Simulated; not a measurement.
**Ga: LDA, GGA and meta-GGA on one cell**

How much do pressure and electronic structure of Ga hang on the functional? The cell is held and solved under LDA, PBEsol, r²SCAN. Some runs scale the volume too.

Program: an electronic-structure code. Level of theory: DFT, scalar-relativistic, functionals as named in each step. These are calculated values, not measurements.

## 1. The system as given

The structure is monoclinic, space group C2/c (No. 15). Conventional cell: a = 2.766 Å, b = 8.053 Å, c = 3.332 Å, α = 90.00°, β = 92.02°, γ = 90.00°. Ga (site symmetry 2) is surrounded by 8 Ga at 2.69 to 2.92 Å.

Coordinates:

```
CELL_PARAMETERS angstrom
1.38300 -4.02650 0.00000
1.38300 4.02650 0.00000
-0.11745 0.00000 3.32993
ATOMIC_POSITIONS crystal
Ga 0.86900 0.13100 0.25000
Ga 0.13100 0.86900 0.75000
```

Atoms are numbered in the order of the input: Ga1, Ga2.

## 2. LDA, LAPW

input.yaml

```yaml
crystal:
  lattice:
    - [1.383, -4.0265, 0.0]
    - [1.383, 4.0265, 0.0]
    - [-0.11745, 0.0, 3.32993]
  atoms:
    - { symbol: Ga, position: [0.869, 0.131, 0.25] }
    - { symbol: Ga, position: [0.131, 0.869, 0.75] }
kpoints:
  mp_grid: { grid: [14, 14, 11] }
  band_path:
    path:
      - [0.0, 0.0, 0.0]
      - [-0.5, 0.5, 0.0]
      - [-0.5, 0.5, 0.5]
      - [0.0, 0.0, 0.5]
      - [0.0, 0.0, 0.0]
      - [-0.5, 0.0, 0.5]
      - [0.0, 0.0, 0.0]
      - [-0.5, 0.0, 0.0]
    npoints: 5
scf:
  occupations: { method: fermi_dirac, width: 0.03 }
hamiltonian:
  xc: lda
  pseudopotentials: { kind: all_electron, lapw: { basis_error: 0.0005 } }
output:
  forces: true
  stress: true
  eigenvalues: true
```

## 3. LDA, PAW

input.yaml: that of step 2 with these lines changed.

```diff
@@ -25,3 +25,3 @@
   xc: lda
-  pseudopotentials: { kind: all_electron, lapw: { basis_error: 0.0005 } }
+  pseudopotentials: { kind: paw }
 output:
@@ -30 +30,2 @@
   eigenvalues: true
+  efg: { contact_densities: true }
```

## 4. LDA, LAPW, volume × 0.96

input.yaml

```yaml
crystal:
  lattice:
    - [1.3643085195, -3.9720811669, 0.0]
    - [1.3643085195, 3.9720811669, 0.0]
    - [-0.1158626432, 0.0, 3.2849254291]
  atoms:
    - { symbol: Ga, position: [0.869, 0.131, 0.25] }
    - { symbol: Ga, position: [0.131, 0.869, 0.75] }
kpoints:
  mp_grid: { grid: [14, 14, 11] }
scf:
  occupations: { method: fermi_dirac, width: 0.03 }
hamiltonian:
  xc: lda
  pseudopotentials: { kind: all_electron, lapw: { basis_error: 0.0005 } }
output:
  forces: true
  stress: true
  eigenvalues: true
```

## 5. LDA, PAW, volume × 0.96

input.yaml: that of step 4 with these lines changed.

```diff
@@ -14,3 +14,3 @@
   xc: lda
-  pseudopotentials: { kind: all_electron, lapw: { basis_error: 0.0005 } }
+  pseudopotentials: { kind: paw }
 output:
@@ -19 +19,2 @@
   eigenvalues: true
+  efg: { contact_densities: true }
```

## 6. PBEsol, LAPW

input.yaml

```yaml
crystal:
  lattice:
    - [1.383, -4.0265, 0.0]
    - [1.383, 4.0265, 0.0]
    - [-0.11745, 0.0, 3.32993]
  atoms:
    - { symbol: Ga, position: [0.869, 0.131, 0.25] }
    - { symbol: Ga, position: [0.131, 0.869, 0.75] }
kpoints:
  mp_grid: { grid: [14, 14, 11] }
  band_path:
    path:
      - [0.0, 0.0, 0.0]
      - [-0.5, 0.5, 0.0]
      - [-0.5, 0.5, 0.5]
      - [0.0, 0.0, 0.5]
      - [0.0, 0.0, 0.0]
      - [-0.5, 0.0, 0.5]
      - [0.0, 0.0, 0.0]
      - [-0.5, 0.0, 0.0]
    npoints: 5
scf:
  occupations: { method: fermi_dirac, width: 0.03 }
hamiltonian:
  xc: pbesol
  pseudopotentials: { kind: all_electron, lapw: { basis_error: 0.0005 } }
output:
  forces: true
  stress: true
  eigenvalues: true
```

## 7. PBEsol, PAW

input.yaml: that of step 6 with these lines changed.

```diff
@@ -25,3 +25,3 @@
   xc: pbesol
-  pseudopotentials: { kind: all_electron, lapw: { basis_error: 0.0005 } }
+  pseudopotentials: { kind: paw }
 output:
@@ -30 +30,2 @@
   eigenvalues: true
+  efg: { contact_densities: true }
```

## 8. r²SCAN, LAPW

input.yaml: that of step 7 with these lines changed.

```diff
@@ -24,4 +24,4 @@
 hamiltonian:
-  xc: pbesol
-  pseudopotentials: { kind: paw }
+  xc: r2scan
+  pseudopotentials: { kind: all_electron, lapw: { basis_error: 0.0005 } }
 output:
@@ -30,2 +30 @@
   eigenvalues: true
-  efg: { contact_densities: true }
```

## 9. r²SCAN, PAW

input.yaml: that of step 8 with these lines changed.

```diff
@@ -25,3 +25,3 @@
   xc: r2scan
-  pseudopotentials: { kind: all_electron, lapw: { basis_error: 0.0005 } }
+  pseudopotentials: { kind: paw }
 output:
@@ -30 +30,2 @@
   eigenvalues: true
+  efg: { contact_densities: true }
```

(Steps that only read results are left out.)

Q: Predict the outcome of this session. Wanted: pressure, LDA; pressure, PBEsol; pressure, r²SCAN; pressure, LDA, LAPW, volume × 0.96.

The runs gave:

```
                          quantity      value
              pressure, LDA (LAPW)  -3.84 GPa
           pressure, PBEsol (LAPW)  -1.85 GPa
           pressure, r²SCAN (LAPW)  -1.30 GPa
pressure, LDA, LAPW, volume × 0.96  -1.71 GPa
```

What this shows: At the same cell the pressure rises in the order LDA (-3.8 GPa) < PBEsol (-1.8 GPa) < r²SCAN (-1.3 GPa) (LAPW): the lower it is, the smaller the cell that the functional wants. Over the pairs set side by side here (LDA, LDA, PBEsol, r²SCAN), PAW stays within 0.04 GPa of LAPW.

Run times: 8 timed runs behind this (inputs of 2 atoms) took 11 to 78 s of wall time each (median 48 s), on one thread (processor not recorded). The program was a development build.
